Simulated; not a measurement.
# Sb2S3 (stibnite): relaxing cell and atoms and phonons, part 2 of 3

Aim: for Sb2S3 (stibnite), 4 runs in a chain (relaxing cell and atoms and phonons).

DFT LDA, scalar-relativistic, plane waves, PAW. The steps go on from the part before.

**3. Phonons**

It takes the final geometry of an earlier run.

The input, input.yaml:

```yaml
crystal:
  lattice:
    - [11.034502059, 0.0, 0.0]
    - [0.0, 3.8115706556, 0.0]
    - [0.0, 0.0, 10.8017358366]
  atoms:
    - { symbol: Sb, position: [0.4791877332, 0.25, 0.3256871895] }
    - { symbol: Sb, position: [0.0208122668, 0.75, 0.8256871895] }
    - { symbol: Sb, position: [0.9791877332, 0.25, 0.1743128105] }
    - { symbol: Sb, position: [0.5208122668, 0.75, 0.6743128105] }
    - { symbol: Sb, position: [0.3440040404, 0.75, 0.0327203442] }
    - { symbol: Sb, position: [0.1559959596, 0.25, 0.5327203442] }
    - { symbol: Sb, position: [0.8440040404, 0.75, 0.4672796558] }
    - { symbol: Sb, position: [0.6559959596, 0.25, 0.9672796558] }
    - { symbol: S, position: [0.2877345642, 0.25, 0.1930433959] }
    - { symbol: S, position: [0.2122654358, 0.75, 0.6930433959] }
    - { symbol: S, position: [0.7877345642, 0.25, 0.3069566041] }
    - { symbol: S, position: [0.7122654358, 0.75, 0.8069566041] }
    - { symbol: S, position: [0.5498981837, 0.75, 0.1270959334] }
    - { symbol: S, position: [0.9501018163, 0.25, 0.6270959334] }
    - { symbol: S, position: [0.0498981837, 0.75, 0.3729040666] }
    - { symbol: S, position: [0.4501018163, 0.25, 0.8729040666] }
    - { symbol: S, position: [0.3743700902, 0.75, 0.4417063737] }
    - { symbol: S, position: [0.1256299098, 0.25, 0.9417063737] }
    - { symbol: S, position: [0.8743700902, 0.75, 0.0582936263] }
    - { symbol: S, position: [0.6256299098, 0.25, 0.5582936263] }
scf:
  occupations: { method: fixed }
output: {}
hamiltonian:
  xc: lda
basis:
  ecutwfc: 420
kpoints:
  mp_grid: { grid: [4, 8, 4] }
phonons:
  method: dfpt
  dielectric: false
  eigenvectors: false
```

Command:

```sh
$ dft run input.yaml --threads 8 --pin off --max-ram 24576MiB --backend cpu --events-out ev --progress --plain --runs-dir out
```

Standard output:

```text
Warning: RAYON_NUM_THREADS=8 ignored (pool sized by the plan → 8); use --threads N
zone centre: on kpoints.mp_grid the ground state, and the responses unless they are solved on pairs of k-points, stand on 50 of the mesh's 128 k-points, reduced under 2 symmetry operations, with k and −k counted as one. Each operation leaves every solved displacement unchanged or reverses it
Engine: dft, aarch64-unknown-linux-gnu
Pseudopotentials: kind: paw
Pseudopotential: Sb, paw, valence charge 15, recommended cutoff 420 eV (normal), Sb.paw
Pseudopotential: S, paw, valence charge 6, recommended cutoff 420 eV (normal), S.paw
Functional definition: SPW92
  exchange = slater_x
  correlation = pw_c
Crystal: 20 atoms, lattice volume = 454.308 Å³
Basis set: ecut = 420 eV, 8925 PW (Γ), exchange–correlation on 160×60×160 points (8 copies of the dense FFT grid, shifted against one another)
Bands: 116, of which v1, the nominal top of the filled ones, is band 96 counted from 1 (95 counted from 0)
Symmetry: 8 space group operations
k-points: 50 of 128 (irreducible under 2 space group operations, time reversal used)
Non-local potential: Sb, projectors of the file, l = 0: 2, l = 1: 2, l = 2: 2, l = 3: 2
Non-local potential: S, projectors of the file, l = 0: 2, l = 1: 2, l = 2: 2
PAW form: soft (Blöchl's): semilocal exchange-correlation on the pseudo side does not see the compensation charge
PAW frozen core: Sb, regenerated for the run's functional, and the local potential with it (the file was generated under x = pbe(κ = 0.804, μ = 0.2195149727645171), c = pbe(β = 0.06672455060314922))
PAW frozen core: S, regenerated for the run's functional, and the local potential with it (the file was generated under x = pbe(κ = 0.804, μ = 0.2195149727645171), c = pbe(β = 0.06672455060314922))
PAW one-centre angular grid: Sb, 590 points (default); XC on 64 Gauss nodes
PAW one-centre angular grid: S, 110 points (default); XC on 64 Gauss nodes
Initial density: superposition of atomic densities (neutral atoms: chi_scale 0, normalization atom), corrected by the library's trained network
Initial wavefunctions: pseudopotential atomic-orbital guess
Functional: x = slater, c = lda
SCF iter   1: F=—  HF=-61126.764036 eV  |F-HF|=—  |Δ(HF+E_count)|=         —  Δρ=7.25e-3  dr2=2.67e-1  ethr=1.77e-3  ⟨swp⟩=4.9  Hψ=19367  notcnv=0  defer=832
preconditioner: auto → Resta (q_TF=auto, 2.363 Å⁻¹)  ε∞=5.6  [insulator: Δε(μ)=1.043 eV  Ē_g=8.622 eV  n_scr=102 (ndim 8)  ℏωp=18.4 eV  f_vac=0.011  ε∞_Penn≈5.6]
SCF iter   2: F=—  HF=-61126.685866 eV  |F-HF|=—  |Δ(HF+E_count)|=   7.82e-2  Δρ=3.45e-3  dr2=4.02e-2  ethr=1.39e-4  ⟨swp⟩=2.0  Hψ=6808  notcnv=0  defer=892
SCF iter   3: F=—  HF=-61126.672679 eV  |F-HF|=—  |Δ(HF+E_count)|=   1.32e-2  Δρ=6.32e-4  dr2=1.55e-3  ethr=2.09e-5  ⟨swp⟩=3.0  Hψ=10011  notcnv=0  defer=892
SCF iter   4: F=—  HF=-61126.672275 eV  |F-HF|=—  |Δ(HF+E_count)|=   4.04e-4  Δρ=1.53e-4  dr2=1.04e-4  ethr=8.07e-7  ⟨swp⟩=2.0  Hψ=7303  notcnv=0  defer=892
SCF iter   5: F=—  HF=-61126.672263 eV  |F-HF|=—  |Δ(HF+E_count)|=   1.18e-5  Δρ=3.75e-5  dr2=1.10e-5  ethr=5.40e-8  ⟨swp⟩=2.6  Hψ=7284  notcnv=0  defer=710
SCF iter   6: F=—  HF=-61126.671783 eV  |F-HF|=—  |Δ(HF+E_count)|=   4.80e-4  Δρ=1.79e-5  dr2=3.59e-6  ethr=5.74e-9  ⟨swp⟩=2.0  Hψ=7244  notcnv=0  defer=697
SCF iter   7: F=—  HF=-61126.671783 eV  |F-HF|=—  |Δ(HF+E_count)|=   4.92e-7  Δρ=4.46e-6  dr2=1.80e-7  ethr=1.87e-9  ⟨swp⟩=2.0  Hψ=7033  notcnv=0  defer=697
SCF iter   8: F=—  HF=-61126.671783 eV  |F-HF|=—  |Δ(HF+E_count)|=   1.88e-8  Δρ=1.60e-6  dr2=1.87e-8  ethr=9.38e-11  ⟨swp⟩=2.0  Hψ=7455  notcnv=0  defer=697
SCF iter   9: F=—  HF=-61126.671783 eV  |F-HF|=—  |Δ(HF+E_count)|=   1.27e-9  Δρ=5.16e-7  dr2=2.08e-9  ethr=9.76e-12  ⟨swp⟩=2.0  Hψ=7759  notcnv=0  defer=697
SCF iter  10: F=—  HF=-61126.671783 eV  |F-HF|=—  |Δ(HF+E_count)|=  5.09e-11  Δρ=2.14e-7  dr2=2.37e-10  ethr=1.08e-12  ⟨swp⟩=2.0  Hψ=6952  notcnv=0  defer=697
SCF iter  11: F=-61126.671783 eV  HF=-61126.671783 eV  |F-HF|=7.28e-12  |Δ(HF+E_count)|=  5.09e-11  Δρ=5.47e-8  dr2=2.03e-11  ethr=1.00e-12  ⟨swp⟩=13.3  Hψ=39895  notcnv=0
SCF 1 converged in 11 iterations: F = -61126.671783 eV  dr2 = 2.03e-11
DFPT response loops at Γ: preconditioner auto → Resta (q_TF=auto, 2.363 Å⁻¹)  ε∞=7.4 (no band partly filled); β = 1.00, the filter's whole step (`scf.mixing.beta` (0.50) is not read by the response loops at its default; to damp them type it under 1.00, their step now; it binds the ground state too); Broyden in place of MSR1
SCF converged after 11 iterations
Free energy (F): -61126.671783 eV
Harris-Foulkes:  -61126.671783 eV  (|F-HF|=7.28e-12)
Internal energy: -61126.671783 eV  (E = F + TS)
E sigma→0 (E₀):  -61126.671783 eV
Fermi energy:    7.987646 eV
--- Per-component energies (eV) ---
  E_band       = -1413.412740
  E_kinetic    = 2949.530463
  E_local      = -15082.322245  (includes V_loc(G=0)·N_el)
  E_nonlocal   = 3282.578169
  E_hartree    = 6640.097968
  E_xc         = -2261.834345
  E_vxc        = -1835.732872  (∫ρ·V_xc dr)
  E_paw        = -42227.172446  (= ΣΔE_a)
  E_vpaw       = -4007.662193  (= ΣTr[D̂ρ^β])
  E_aug_tail   = 0.000002  (compensation charges beyond the density's cutoff)
  E_ewald      = -14433.858309
  E_core_change = 6.308958  (= ΣΔE_core)
  E_smearing   = -0.000000  (= −TS)
  E_closure    = 0.000000  (closes the sum)
  Σ components = -61126.671783   (vs F -61126.671783, Δ=0.00e0)
--- Band table (eV; the first three rows and the last of 50) ---
  k-point 0: bands = ["-20.9983", "-20.9982", "-20.9973", "-20.9973", "-20.9923", "-20.9922", "-20.9888", "-20.9887", "-20.9818", "-20.9818", "-20.9815", "-20.9815", "-20.9765", "-20.9764", "-20.9741", "-20.9740", "-20.9577", "-20.9566", "-20.9549", "-20.9542", "-20.9474", "-20.9461", "-20.9460", "-20.9451", "-20.9420", "-20.9416", "-20.9407", "-20.9400", "-20.9389", "-20.9387", "-20.9373", "-20.9366", "-20.9366", "-20.9365", "-20.9362", "-20.9359", "-20.9273", "-20.9267", "-20.9251", "-20.9244", "-6.6210", "-6.2360", "-5.7635", "-5.6469", "-5.5969", "-5.2596", "-4.6526", "-4.4143", "-4.3251", "-4.0393", "-4.0006", "-3.9490", "-1.1241", "-1.0002", "-0.8213", "-0.2804", "-0.2593", "-0.1964", "0.8582", "1.7824", "2.8520", "3.2742", "3.3916", "3.6839", "4.1665", "4.3031", "4.3184", "4.3425", "4.6251", "4.7039", "4.9840", "5.0321", "5.1831", "5.2110", "5.3711", "5.4047", "5.4657", "5.5213", "5.7783", "5.9427", "6.1466", "6.5020", "6.5306", "6.5310", "6.6509", "6.6964", "6.7369", "6.7943", "6.8199", "6.9806", "7.5091", "7.5821", "7.6950", "7.7051", "7.8159", "7.9876", "9.0824", "9.4396", "9.4588", "9.8104", "10.0778", "10.0915", "10.1241", "10.4521", "10.5883", "10.6025", "10.6967", "10.8574", "10.9680", "11.0061", "11.0723", "11.4163", "11.5142", "11.5536", "11.8382", "11.9080"]
  k-point 1: bands = ["-20.9983", "-20.9982", "-20.9973", "-20.9973", "-20.9923", "-20.9922", "-20.9888", "-20.9888", "-20.9819", "-20.9818", "-20.9814", "-20.9814", "-20.9764", "-20.9763", "-20.9741", "-20.9740", "-20.9575", "-20.9567", "-20.9548", "-20.9544", "-20.9473", "-20.9464", "-20.9457", "-20.9450", "-20.9420", "-20.9417", "-20.9406", "-20.9401", "-20.9388", "-20.9387", "-20.9372", "-20.9367", "-20.9365", "-20.9364", "-20.9363", "-20.9360", "-20.9271", "-20.9267", "-20.9251", "-20.9246", "-6.5668", "-6.2630", "-5.9194", "-5.8293", "-5.1934", "-5.1892", "-4.8217", "-4.3486", "-4.2463", "-4.1930", "-3.9854", "-3.9517", "-1.2229", "-0.8559", "-0.8378", "-0.7626", "-0.1425", "0.3084", "0.8820", "1.6881", "2.9252", "3.1343", "3.3182", "3.3892", "4.0534", "4.2278", "4.2963", "4.6294", "4.7573", "4.8360", "4.8386", "4.9244", "5.2653", "5.3198", "5.5021", "5.5334", "5.5383", "5.6990", "5.7366", "6.0001", "6.1553", "6.3075", "6.5383", "6.5850", "6.6012", "6.6318", "6.7095", "6.7594", "6.7882", "6.7988", "7.4447", "7.5455", "7.6581", "7.7781", "7.7891", "7.9698", "9.1067", "9.2490", "9.6707", "9.9802", "10.0563", "10.1332", "10.2557", "10.3206", "10.4951", "10.7189", "10.7550", "10.8166", "10.8801", "10.9764", "11.0453", "11.4569", "11.5057", "11.6110", "11.9311", "12.0420"]
  k-point 2: bands = ["-20.9983", "-20.9983", "-20.9973", "-20.9973", "-20.9923", "-20.9923", "-20.9888", "-20.9888", "-20.9819", "-20.9819", "-20.9813", "-20.9813", "-20.9763", "-20.9763", "-20.9741", "-20.9741", "-20.9571", "-20.9571", "-20.9546", "-20.9546", "-20.9470", "-20.9470", "-20.9453", "-20.9453", "-20.9419", "-20.9419", "-20.9403", "-20.9403", "-20.9388", "-20.9388", "-20.9370", "-20.9370", "-20.9364", "-20.9364", "-20.9362", "-20.9362", "-20.9268", "-20.9268", "-20.9249", "-20.9249", "-6.4170", "-6.4170", "-5.9386", "-5.9386", "-5.0348", "-5.0348", "-4.7248", "-4.7248", "-4.1062", "-4.1062", "-4.0336", "-4.0336", "-1.1394", "-1.1394", "-0.8043", "-0.8043", "0.2045", "0.2045", "1.3121", "1.3121", "3.0737", "3.0737", "3.1482", "3.1482", "4.0680", "4.0680", "4.4063", "4.4063", "4.7997", "4.7997", "5.1595", "5.1595", "5.3178", "5.3178", "5.6042", "5.6042", "5.6851", "5.6851", "5.9651", "5.9651", "6.0673", "6.0673", "6.3981", "6.3981", "6.6307", "6.6307", "6.7323", "6.7323", "6.8762", "6.8762", "7.3134", "7.3134", "7.7814", "7.7814", "7.8353", "7.8353", "9.1532", "9.1532", "9.9725", "9.9725", "10.1039", "10.1039", "10.3015", "10.3015", "10.6325", "10.6325", "10.7638", "10.7638", "10.8097", "10.8097", "11.3787", "11.3787", "11.4300", "11.4300", "12.2954", "12.2954"]
  k-point 49: bands = ["-21.0004", "-21.0004", "-21.0004", "-21.0004", "-20.9848", "-20.9848", "-20.9848", "-20.9848", "-20.9812", "-20.9812", "-20.9812", "-20.9812", "-20.9644", "-20.9644", "-20.9644", "-20.9644", "-20.9531", "-20.9531", "-20.9531", "-20.9531", "-20.9478", "-20.9478", "-20.9478", "-20.9478", "-20.9439", "-20.9439", "-20.9439", "-20.9439", "-20.9429", "-20.9429", "-20.9429", "-20.9429", "-20.9334", "-20.9334", "-20.9334", "-20.9334", "-20.9216", "-20.9216", "-20.9216", "-20.9216", "-4.7593", "-4.7593", "-4.7593", "-4.7593", "-4.4618", "-4.4618", "-4.4618", "-4.4618", "-3.9844", "-3.9844", "-3.9844", "-3.9844", "-1.1745", "-1.1745", "-1.1745", "-1.1745", "-0.7883", "-0.7883", "-0.7883", "-0.7883", "2.3772", "2.3772", "2.3772", "2.3772", "3.1260", "3.1260", "3.1260", "3.1260", "4.0230", "4.0230", "4.0230", "4.0230", "4.6364", "4.6364", "4.6364", "4.6364", "5.0807", "5.0807", "5.0807", "5.0807", "5.6623", "5.6623", "5.6623", "5.6623", "6.2387", "6.2387", "6.2387", "6.2387", "6.7419", "6.7419", "6.7419", "6.7419", "7.1247", "7.1247", "7.1247", "7.1247", "9.8517", "9.8517", "9.8517", "9.8517", "10.4746", "10.4746", "10.4746", "10.4746", "11.4135", "11.4135", "11.4135", "11.4135", "11.9178", "11.9178", "11.9178", "11.9178", "12.5257", "12.5257", "12.5257", "12.5257"]
--- Phonons (Γ-DFPT): 15 representative perturbations + reference, on 50 of 128 k-points (Σ response iterations 56) ---
  k mesh reduced under 2 symmetry operations, with k and −k counted as one. Each operation leaves every solved displacement unchanged or reverses it
  ASR residual: 8.208e-5 → 0.000e0 eV/Å²; symmetrization residual: 2.837e-5 eV/Å²
  ASR residual per site (eV/Å²): 8.21e-5 8.21e-5 8.21e-5 8.21e-5 6.22e-5 6.22e-5 6.22e-5 6.22e-5 4.45e-5 4.45e-5 4.45e-5 4.45e-5 7.55e-5 7.55e-5 7.55e-5 7.55e-5 6.94e-5 6.94e-5 6.94e-5 6.94e-5
  Γ frequencies (cm⁻¹): 0.00 0.00 0.00 27.90 34.96 43.32 46.50 46.52 51.80 53.07 58.08 59.87 67.02 67.07 72.52 75.19 78.45 83.63 89.54 99.14 100.46 113.97 120.90 123.96 126.60 131.68 133.06 137.07 167.20 167.76 186.31 195.23 197.05 198.51 200.80 201.87 205.83 207.36 207.45 210.74 221.65 224.07 231.25 233.12 242.09 245.98 251.12 251.57 253.54 256.62 262.52 279.83 280.91 283.88 291.73 294.27 296.38 296.75 304.61 322.94
  non-analytic LO–TO correction: not included (Born effective charges unavailable; polar crystals: no LO–TO splitting at Γ)
```

It took 19 min on 8 threads of Arm Neoverse V2, shared host; peak memory 9 GiB.

Optical levels at the zone centre, without the three acoustic modes (i: imaginary):

| cm⁻¹ | THz | modes |
| --- | --- | --- |
| 28 | 0.84 | 1 |
| 35 | 1.05 | 1 |
| 43 | 1.30 | 1 |
| 46 | 1.39 | 1 |
| 47 | 1.39 | 1 |
| 52 | 1.55 | 1 |
| 53 | 1.59 | 1 |
| 58 | 1.74 | 1 |
| 60 | 1.79 | 1 |
| 67 | 2.01 | 1 |
| 67 | 2.01 | 1 |
| 73 | 2.17 | 1 |
| 75 | 2.25 | 1 |
| 78 | 2.35 | 1 |
| 84 | 2.51 | 1 |
| 90 | 2.68 | 1 |
| 99 | 2.97 | 1 |
| 100 | 3.01 | 1 |
| 114 | 3.42 | 1 |
| 121 | 3.62 | 1 |
| 124 | 3.72 | 1 |
| 127 | 3.80 | 1 |
| 132 | 3.95 | 1 |
| 133 | 3.99 | 1 |
| 137 | 4.11 | 1 |
| 167 | 5.01 | 1 |
| 168 | 5.03 | 1 |
| 186 | 5.59 | 1 |
| 195 | 5.85 | 1 |
| 197 | 5.91 | 1 |
| 199 | 5.95 | 1 |
| 201 | 6.02 | 1 |
| 202 | 6.05 | 1 |
| 206 | 6.17 | 1 |
| 207 | 6.22 | 1 |
| 207 | 6.22 | 1 |
| 211 | 6.32 | 1 |
| 222 | 6.64 | 1 |
| 224 | 6.72 | 1 |
| 231 | 6.93 | 1 |
| 233 | 6.99 | 1 |
| 242 | 7.26 | 1 |
| 246 | 7.37 | 1 |
| 251 | 7.53 | 1 |
| 252 | 7.54 | 1 |
| 254 | 7.60 | 1 |
| 257 | 7.69 | 1 |
| 263 | 7.87 | 1 |
| 280 | 8.39 | 1 |
| 281 | 8.42 | 1 |
| 284 | 8.51 | 1 |
| 292 | 8.75 | 1 |
| 294 | 8.82 | 1 |
| 296 | 8.89 | 1 |
| 297 | 8.90 | 1 |
| 305 | 9.13 | 1 |
| 323 | 9.68 | 1 |

**4. Phonons**

It takes the final geometry of an earlier run.

The input, input.yaml:

```yaml
crystal:
  lattice:
    - [10.7511632286, 0.0, 0.0]
    - [0.0, 3.7865974966, 0.0]
    - [0.0, 0.0, 10.6398984352]
  atoms:
    - { symbol: Sb, position: [0.4859819971, 0.25, 0.3257824057] }
    - { symbol: Sb, position: [0.0140180029, 0.75, 0.8257824057] }
    - { symbol: Sb, position: [0.9859819971, 0.25, 0.1742175943] }
    - { symbol: Sb, position: [0.5140180029, 0.75, 0.6742175943] }
    - { symbol: Sb, position: [0.3393881284, 0.75, 0.0336804953] }
    - { symbol: Sb, position: [0.1606118716, 0.25, 0.5336804953] }
    - { symbol: Sb, position: [0.8393881284, 0.75, 0.4663195047] }
    - { symbol: Sb, position: [0.6606118716, 0.25, 0.9663195047] }
    - { symbol: S, position: [0.2843453601, 0.25, 0.1966657472] }
    - { symbol: S, position: [0.2156546399, 0.75, 0.6966657472] }
    - { symbol: S, position: [0.7843453601, 0.25, 0.3033342528] }
    - { symbol: S, position: [0.7156546399, 0.75, 0.8033342528] }
    - { symbol: S, position: [0.5522357107, 0.75, 0.1280951478] }
    - { symbol: S, position: [0.9477642893, 0.25, 0.6280951478] }
    - { symbol: S, position: [0.0522357107, 0.75, 0.3719048522] }
    - { symbol: S, position: [0.4477642893, 0.25, 0.8719048522] }
    - { symbol: S, position: [0.3742228424, 0.75, 0.4412296362] }
    - { symbol: S, position: [0.1257771576, 0.25, 0.9412296362] }
    - { symbol: S, position: [0.8742228424, 0.75, 0.0587703638] }
    - { symbol: S, position: [0.6257771576, 0.25, 0.5587703638] }
scf:
  occupations: { method: fixed }
output: {}
hamiltonian:
  xc: lda
basis:
  ecutwfc: 420
kpoints:
  mp_grid: { grid: [4, 8, 4] }
phonons:
  method: dfpt
  dielectric: false
  eigenvectors: false
```

Command:

```sh
$ dft run input.yaml --threads 8 --pin off --max-ram 24576MiB --backend cpu --events-out ev --progress --plain --runs-dir out
```

Standard output (excerpt; [...] marks lines left out):

```text
Warning: RAYON_NUM_THREADS=8 ignored (pool sized by the plan → 8); use --threads N
zone centre: on kpoints.mp_grid the ground state, and the responses unless they are solved on pairs of k-points, stand on 50 of the mesh's 128 k-points, reduced under 2 symmetry operations, with k and −k counted as one. Each operation leaves every solved displacement unchanged or reverses it
[...]
[... 1 set-up line as earlier in the session ...]
[...]
  k mesh reduced under 2 symmetry operations, with k and −k counted as one. Each operation leaves every solved displacement unchanged or reverses it
  ASR residual: 1.254e-4 → 0.000e0 eV/Å²; symmetrization residual: 3.159e-5 eV/Å²
  ASR residual per site (eV/Å²): 9.96e-5 9.96e-5 9.96e-5 9.96e-5 1.25e-4 1.25e-4 1.25e-4 1.25e-4 4.71e-5 4.71e-5 4.71e-5 4.71e-5 7.61e-5 7.61e-5 7.61e-5 7.61e-5 5.11e-5 5.11e-5 5.11e-5 5.11e-5
[...]
  non-analytic LO–TO correction: not included (Born effective charges unavailable; polar crystals: no LO–TO splitting at Γ)
```

Wall time 17 min (8 threads of Arm Neoverse V2, shared host); peak memory 8.6 GiB.

The optical modes at Γ, the three translations left out (i: imaginary):

| cm⁻¹ | modes |
| --- | --- |
| 35 | 1 |
| 37 | 1 |
| 47 | 1 |
| 50 | 1 |
| 50 | 1 |
| 56 | 1 |
| 58 | 1 |
| 63 | 1 |
| 64 | 1 |
| 71 | 1 |
| 71 | 1 |
| 76 | 1 |
| 84 | 1 |
| 87 | 1 |
| 92 | 1 |
| 97 | 1 |
| 100 | 1 |
| 110 | 1 |
| 117 | 1 |
| 128 | 1 |
| 128 | 1 |
| 131 | 1 |
| 139 | 1 |
| 141 | 1 |
| 149 | 1 |
| 181 | 1 |
| 185 | 1 |
| 191 | 1 |
| 204 | 1 |
| 205 | 1 |
| 205 | 1 |
| 207 | 1 |
| 210 | 1 |
| 212 | 1 |
| 212 | 1 |
| 213 | 1 |
| 217 | 1 |
| 227 | 1 |
| 230 | 1 |
| 238 | 1 |
| 240 | 1 |
| 243 | 1 |
| 250 | 1 |
| 252 | 1 |
| 254 | 1 |
| 255 | 1 |
| 257 | 1 |
| 264 | 1 |
| 280 | 1 |
| 280 | 1 |
| 282 | 1 |
| 289 | 1 |
| 293 | 1 |
| 298 | 1 |
| 300 | 1 |
| 302 | 1 |
| 324 | 1 |

[end of part 2 of 3]
